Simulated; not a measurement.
## One structure, 4 elements: Bi2O3, Bi2S3, Bi2Se3, Bi2Te3

Plane-wave DFT with scalar-relativistic PAW potentials, cutoff 420 eV, Γ-centred meshes chosen by cell and gap, Gaussian smearing with energies taken to zero width. Every cell was relaxed (cell and atoms) in a run of its own, within the symmetry of its start. Functional: PBEsol.

All members share space group R-3m and the same sites; only the element on one set of sites changes (O, S, Se, Te). Members needn't be the stable form of their composition. Energies over the elements, where given, are against the elements' standard states in the same functional (H₂, N₂, O₂ and halogens uncorrected, Hg as a solid). The first member:

Space group R-3m:H (No. 166). a = 3.614 Å, b = 3.614 Å, c = 23.134 Å, α = 90.00°, β = 90.00°, γ = 120.00°
```csv
atom,site,symmetry,x,y,z
Bi,6c,3m,0.6667,0.3333,0.7347
O,3a,-3m,0.0000,0.0000,0.0000
O,6c,3m,0.3333,0.6667,0.8936
```

**Question.** How do size, gap and binding change down the group?

**Answer.**
| compound | V (Å³/atom) | a (Å) | c (Å) | gap on mesh (eV) | energy over elements (eV/atom) |
| --- | --- | --- | --- | --- | --- |
| Bi2O3 | 17.45 | 3.614 | 23.134 | 0.52 | -1.010 |
| Bi2S3 | 25.77 | 3.997 | 27.930 | 0.61 | -0.372 |
| Bi2Se3 | 28.18 | 4.130 | 28.609 | 0.12 | -0.379 |
| Bi2Te3 | 33.60 | 4.380 | 30.335 | 0.22 | -0.224 |

Over the series the volume grows at each step down the group; the gap has no steady trend; binding against the elements is strongest for O.

Spin-orbit coupling is left out, which matters for the bands of heavy elements. Each cell of Bi2O3, Bi2Se3, Bi2Te3 holds layers, and where no dispersion correction was added their binding is poorly described. For Tl, Pb and Bi spin-orbit coupling shifts energies too.

Timing: 9 timed runs behind this (inputs of 2 to 32 atoms) took 2.4 s to 12 min of wall time each (median 6.6 s), on 1 to 8 threads of various Arm Neoverse and Intel Xeon processors (where recorded). Launch command of the longest: `dft run input.yaml --threads 1 --pin off --max-ram 2560MiB --backend cpu --events-out ev --progress --plain --runs-dir out`. Some hosts were shared with other jobs. The program was a development build.
